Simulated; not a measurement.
# Al: the effect of target pressure

Al:

```
Al
1.0
     2.81246    0.00000    0.00000
    -1.40623    2.43566    0.00000
     0.00000    0.00000    4.86685
Al
2
Direct
  0.33333 0.66667 0.25000
  0.66667 0.33333 0.75000
```

This isn't the form of Al at room conditions, which is fcc.

Alike in all runs:

| Quantity | Value |
| --- | --- |
| Program | unnamed code |
| Task | relaxation of cell and atoms |
| Functional | PBEsol |
| Potentials or basis | built-in PAW |
| Cutoff | 420 eV (not typed: the program's choice for these potentials) |
| k mesh | 11 × 11 × 6 |
| Occupations | fermi-dirac, width 0.05 eV |
| Spin | no spin polarisation |

Each run relaxes the cell or the atoms first.

**Question.** One run gave: relaxed volume 12.95 Å³/atom. Which target pressure did it use?
A. 30 GPa
B. 20 GPa
C. 10 GPa
D. 5 GPa
E. 0 GPa

**Answer.** A.

| target pressure | relaxed volume (Å³/atom) |
| --- | --- |
| 0 GPa | 16.32 |
| 2 GPa | 15.94 |
| 5 GPa | 15.44 |
| 10 GPa | 14.76 |
| 20 GPa | 13.73 |
| 30 GPa | 12.95 |

Caveats: the plane-wave basis is chosen anew once the cell has moved, so the energies of steps on either side of that aren't comparable; the PAW data sets come from PBE, with cores solved anew for the run's functional, which leaves a small shift of forces and pressure; the volume moved by over 15 % (some runs).

Run times: 6 timed runs behind this (PBEsol cell relaxation; inputs of 2 atoms) took 3.7 to 5.7 s of wall time each (median 4.7 s), on 2 threads of AMD EPYC 7R43 (Zen 3). Launch command: `dft run input.yaml --threads 2 --pin off --max-ram 5632MiB --backend cpu --events-out ev --progress --plain --runs-dir out`. The hosts were shared with other jobs. The program was a development build.
